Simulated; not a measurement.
## What moves the pressure of YP?

```yaml
crystal:
  lattice:
    - [0.00000, 2.83100, 2.83100]
    - [2.83100, 0.00000, 2.83100]
    - [2.83100, 2.83100, 0.00000]
  atoms:
    - { symbol: Y, position: [0.50000, 0.50000, 0.50000] }
    - { symbol: P, position: [0.00000, 0.00000, 0.00000] }
```

Atom numbers follow the list: Y1, P2.

The conventional cell has a = 5.662 Å, b = 5.662 Å, c = 5.662 Å, α = 90.00°, β = 90.00°, γ = 90.00°. Y (atom 1) has 6 P at 2.83 Å as nearest neighbours. P (atom 2) is surrounded by 6 Y at 2.83 Å.

The cell is COD entry 1537922, as deposited and not checked against the literature; nothing was relaxed.

All numbers below come from DFT, PBE, all-electron LAPW, scalar-relativistic.

Settings: a Γ-centred 10×10×10 k mesh, Fermi–Dirac smearing of 0.05 eV, basis error target 1 meV/atom, no spin polarisation.

In this reference run the pressure is 0.4 GPa (positive in compression). Each change below is made alone, on the same k mesh, with fractional coordinates held unless an atom is moved; x, y and z are the Cartesian axes.

Problem. One change shifts the pressure by 0.0 GPa. Which?
A. functional pbesol
B. volume scaled by 0.97
C. volume scaled by 1.03
D. spin-orbit coupling on
E. functional r2scan
F. functional lda

Solution. D. The others give: functional pbesol, -3.1 GPa; functional lda, -5.1 GPa; volume scaled by 0.97, +2.8 GPa; functional r2scan, +0.6 GPa; volume scaled by 1.03, -2.4 GPa.

Timing: 7 timed runs behind this (inputs of 2 atoms) needed 7.1 to 86 s of wall time each (median 9.2 s), on one thread of Arm Neoverse V1 (where recorded). Launch command: `dft run input.yaml --threads 1 --pin off --max-ram 2048MiB --backend cpu --events-out ev --progress --plain --runs-dir out`. Some hosts were shared, so the times are rough. The program was a development build.
